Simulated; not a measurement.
A (110) slab of HfS (P-6m2 (No. 187)), 7 planes, outer planes HfS (top) and HfS (bottom), with 14 atoms (Hf7S7) in a surface cell of A = 19.821 Å², as cut from the bulk:

```
CELL_PARAMETERS angstrom
3.40749 0.00000 0.00000
0.00000 5.81696 0.00000
0.00000 0.00000 25.07528
ATOMIC_POSITIONS crystal
Hf 0.00000 0.50000 0.29910
S 0.50000 0.83333 0.29910
Hf 0.00000 0.00000 0.36607
S 0.50000 0.33333 0.36607
Hf 0.00000 0.50000 0.43303
S 0.50000 0.83333 0.43303
Hf 0.00000 0.00000 0.50000
S 0.50000 0.33333 0.50000
Hf 0.00000 0.50000 0.56697
S 0.50000 0.83333 0.56697
Hf 0.00000 0.00000 0.63393
S 0.50000 0.33333 0.63393
Hf 0.00000 0.50000 0.70090
S 0.50000 0.83333 0.70090
```

These are results of DFT PBEsol, scalar-relativistic, plane waves, PAW, not measurements. Cutoff 420 eV; k points 10×6×1 on the computed 14-atom cell (Γ-centred); Gaussian smearing, width 0.10 eV; no spin polarisation. The cell repeats along c with a dipole correction in the vacuum.

Against the same 14 atoms in the bulk, the slab as cut lies 5.586 eV higher and the relaxed slab 5.240 eV higher.

Q: Work out the surface energy before and after relaxation.

A: The slab has two faces, so γ = (E_slab − N·E_bulk)/(2A), the mean of both. As cut: 5.586/(2 × 19.821) = 0.1409 eV/Å², and 1 eV/Å² = 16.02 J/m², so γ = 2.26 J/m². Relaxed: 5.240/(2 × 19.821) = 0.1322 eV/Å² = 2.12 J/m². Relaxation recovers 6 % of the cost of cutting.

Q: What is the ideal work of this cut, per area?

A: Griffith's ideal work is 2γ: 4.51 J/m² if the new faces stay rigid, 4.24 J/m² if they relax. One thickness was run, 7 planes, so γ can still shift with it.

Cutting HfS along (110) is costly, and relaxation recovers only 6 % of that cost, so the surface energy is set mainly by the broken bonds rather than by strain left in the cut faces. Each plane holds Hf and S in equal numbers, so the termination is stoichiometric and nonpolar, with no need for charge compensation to drive a large rearrangement. The cut slab is also mirror-symmetric about its central plane, so its two faces are equivalent and the unrelaxed mean of 2.26 J/m² belongs to each of them.

The cut removes Hf–S contacts between neighbouring planes but leaves those within each plane intact. Hf is formally divalent here and keeps d electrons that can bond metal to metal, so severed Hf–Hf interactions probably add to the cost. Small shifts of the outer atoms can strengthen the remaining bonds but cannot replace the lost neighbours. Without energies for other orientations, the result does not show whether (110) is a preferred cleavage plane or a prominent crystal face.

Wall-clock times, where recorded: PBEsol cell relaxation (2 atoms), 46 s on one thread of Arm Neoverse V1; PBEsol single point (2 runs, 2 to 14 atoms), 17 to 92 s each on one thread of Intel Xeon 6975P-C (Granite Rapids); PBEsol relaxation (14 atoms), 6.6 min on one thread of Intel Xeon 6975P-C (Granite Rapids). Launch command of the longest: `dft run input.yaml --threads 1 --pin off --max-ram 2560MiB --backend cpu --events-out ev --progress --plain --runs-dir out`. The times give a sense of scale, and aren't a controlled comparison. The hosts were shared with other jobs. The program was a development build.
